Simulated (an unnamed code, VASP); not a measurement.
# ZrH2 in VASP and in the unnamed code

File INCAR:

```
SYSTEM = ZrH2
  PREC = Accurate
  ENCUT = 520
  EDIFF = 1E-7
  ISMEAR = -1
  SIGMA = 0.05
  LREAL = .FALSE.
  LASPH = .TRUE.
  NELM = 80
  ALGO = Normal
  ISIF = 2
  LWAVE = .FALSE.
  LCHARG = .FALSE.
  GGA = PE
  NBANDS = 14
```

The input KPOINTS:

```
regular mesh
0
G
  10 10 10
  0 0 0
```

POSCAR

```
ZrH2
1.0
    0.0000000000      2.3930552175      2.3930552175
    2.3930552175      0.0000000000      2.3930552175
    2.3930552175      2.3930552175      0.0000000000
Zr H
1 2
Direct
    0.0000000000      0.0000000000      0.0000000000
    0.2500000000      0.2500000000      0.2500000000
    0.7500000000      0.7500000000      0.7500000000
```

input.yaml

```yaml
crystal:
  lattice:
    - [0.0, 2.3930552175, 2.3930552175]
    - [2.3930552175, 0.0, 2.3930552175]
    - [2.3930552175, 2.3930552175, 0.0]
  atoms:
    - { symbol: Zr, position: [0.0, 0.0, 0.0] }
    - { symbol: H, position: [0.25, 0.25, 0.25] }
    - { symbol: H, position: [0.75, 0.75, 0.75] }
hamiltonian:
  xc: pbe
  pseudopotentials: { kind: paw }
kpoints:
  mp_grid: { grid: [10, 10, 10] }
scf:
  occupations: { method: fermi_dirac, width: 0.05 }
output:
  forces: true
  stress: true
  eigenvalues: true
```

Change from the starting cell: volume scaled by 0.98.

Alike in both runs: task single point; functional PBE; k mesh 10 × 10 × 10; occupations fermi-dirac, width 0.05 eV; no spin polarisation.

|  | VASP | unnamed code |
| --- | --- | --- |
| version | VASP 6.6.1 | unnamed code |
| potentials or method | VASP PAW PBE potentials, release 64 (Zr_sv, H) | unnamed-code PAW |
| plane-wave cutoff (eV) | 520 | 420 |
| valence electrons in the cell | 14 | 14 |

|  | VASP | unnamed code | unnamed code less VASP |
| --- | --- | --- | --- |
| gap on the k mesh at the Fermi level (eV) | none | none | - |
| pressure (GPa) | 1.9 | 1.9 | +0.01 |

A gap of «none» marks a metal or a gap that the smearing closes.

Cost of the runs:

|  | VASP | unnamed code |
| --- | --- | --- |
| wall time | not given | 0.63 s |
| run on | 1 core | 2 threads |
| processor | Intel Xeon Platinum 8488C (Sapphire Rapids) | Arm Neoverse V1 |
| launch command | `mpirun -np 1 vasp_std > vasp.out` | `dft run input.yaml --threads 2 --pin off --max-ram 5120MiB --backend cpu --events-out ev --progress --plain --runs-dir out` |

Each time is that of a single run on a host shared with other jobs, which can slow it. A time includes anything else that the run computed. The unnamed code was a development build. These times show the scale of the cost.
